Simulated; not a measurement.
This is a single-point calculation with a PAW code on a 10-atom cell of AlBiO3 (R3c) from a materials database; the level of theory is r2SCAN. The geometry is the r2SCAN minimum.

```yaml
crystal:
  lattice:
    - [2.6861842833, 1.5508692191, 4.4521963244]
    - [-2.6861842833, 1.5508692191, 4.4521963244]
    - [0.0, -3.1017384381, 4.4521963244]
  atoms:
    - { symbol: Al, position: [0.278429163, 0.278429163, 0.278429163] }
    - { symbol: Al, position: [0.778429163, 0.778429163, 0.778429163] }
    - { symbol: Bi, position: [0.002558899, 0.002558899, 0.002558899] }
    - { symbol: Bi, position: [0.502558899, 0.502558899, 0.502558899] }
    - { symbol: O, position: [0.5520011408, 0.0723177463, 0.9981950509] }
    - { symbol: O, position: [0.0520011408, 0.4981950509, 0.5723177463] }
    - { symbol: O, position: [0.9981950509, 0.5520011408, 0.0723177463] }
    - { symbol: O, position: [0.4981950509, 0.5723177463, 0.0520011408] }
    - { symbol: O, position: [0.5723177463, 0.0520011408, 0.4981950509] }
    - { symbol: O, position: [0.0723177463, 0.9981950509, 0.5520011408] }
kpoints:
  mp_grid: { grid: [6, 6, 6] }
  band_path:
    path:
      - [0.0, 0.0, 0.0]
      - [-0.5, -0.5, -0.5]
      - [-0.5, -0.2475595807, -0.7524404193]
      - [-0.2475595807, 0.2475595807, -0.5]
      - [0.0, 0.0, -0.5]
      - [0.0, 0.3737797903, -0.3737797903]
      - [-0.3737797903, 0.0, -0.6262202097]
      - [-0.5, 0.0, -0.5]
      - [0.104167, 0.40625, 0.40625]
      - [0.0, 0.5, 0.5]
    npoints: 1
hamiltonian:
  xc: r2scan
scf:
  occupations: { method: fixed }
  n_extra_bands: 6
output:
  forces: true
  stress: true
  eigenvalues: true
  write_density: true
  write_potential: true
  elf: true
  volumetric_format: npy
```

In the abridged output below, numbers in square brackets stand for lines, or ends of lines, that were taken out.
```
scf.n_extra_bands = 6 over 36 filled bands (N_el = 72.0): the run solves 42 bands
Pseudopotential: Al, paw, valence charge 3, recommended cutoff 500 eV (meta_gga)
Pseudopotential: Bi, paw, valence charge 15, recommended cutoff 500 eV (meta_gga)
Pseudopotential: O, paw, valence charge 6, recommended cutoff 500 eV (meta_gga)
Functional definition: r2SCAN
  parameter k0 = 0.174
  parameter k1 = 0.065
  parameter a1 = 4.9479
  exchange = r2scan_x(k0 = k0, k1 = k1, a1 = a1)
  correlation = r2scan_c
Crystal: 10 atoms, lattice volume = 111.285 Å³
[1]
Symmetry: 6 space group operations
Space group: R3c (ITA 161)
k-points: 32 of 216 (time reversal used)
Free energy (F): -29321.470793 eV
[2]
--- Per-component energies (eV) ---
  E_band       = -56.649671
  E_kinetic    = 1726.963337
  E_local      = -4304.984401
  E_nonlocal   = 1433.135062
  E_hartree    = 1434.495176
  E_xc         = -807.127463
  E_vxc        = -1024.091349
  E_paw        = -23283.951885
  E_vpaw       = -821.473623
  E_vtau       = 64.802693
  E_ewald      = -5521.445435
  E_core_change = 1.439233
--- Stress (GPa, compression-positive) ---
[3]
--- Band table (eV; the first three rows and the last of 32) ---
[4]
```

The rows of the band table are 0: (0, 0, 0) = Γ, 1: (0, 0, 1/6), 2: (0, 0, 1/3), 31: (-1/2, -1/2, -1/2) = T.

Q: What stood in the gaps? They hold the Fermi energy and the band table, the stress, cutoff and plane waves at Γ.

A:
```
[1]
Basis set: ecut = 500 eV, 2777 PW (Γ)
[2]
Fermi energy:    10.391382 eV
[3]
        0.009585       0.000000       0.000000
        0.000000       0.009585       0.000000
        0.000000       0.000000       0.019866
  P = ⅓ Tr σ = 0.0130 GPa (0.130 kbar)
[4]
  k-point 0: bands = […, 9.2216, 9.2216, 9.3354, 10.0464, 10.0464, 10.2983, 17.1319, 17.1319, 17.7742, 17.7742, …]
  k-point 1: bands = […, 9.1805, 9.2693, 9.3182, 9.9195, 9.9601, 10.3140, 16.5371, 16.7899, 17.2057, 17.5593, …]
  k-point 2: bands = […, 9.2815, 9.3644, 9.3895, 9.6505, 9.7246, 10.2535, 15.3581, 15.5650, 16.8794, 17.1124, …]
  k-point 31: bands = […, 9.3686, 9.3686, 9.3686, 9.3686, 10.1330, 10.1330, 14.7470, 14.7470, 17.0050, 17.0050, …]
```
Only the leading digits can be foreseen; the rest is this run's record.

The r2SCAN gap is indirect, 3.45 eV (k = (0.104, 0.406, 0.406) to F), below the direct gap of 3.53 eV at F. The gap is the least over the mesh and the extra points. The mean stress is close to zero (0.01 GPa).

Run as `dft run input.yaml --threads 4 --pin off --max-ram 6451MiB --backend cpu --events-out ev --progress --plain --runs-dir out`. It took 25 s on 4 threads of Intel(R) Xeon(R) Processor @ 2.50GHz (Skylake/Cascade Lake), with other jobs on the host, load about 0.9 per core; peak host memory 0.7 GiB.

The values are computed, spin-unpolarised, and not measurements.

Spin-orbit coupling is left out; in compounds of Pb, Bi, Tl or Hg it can lower a gap by up to about 1 eV, split its edges or invert the bands.
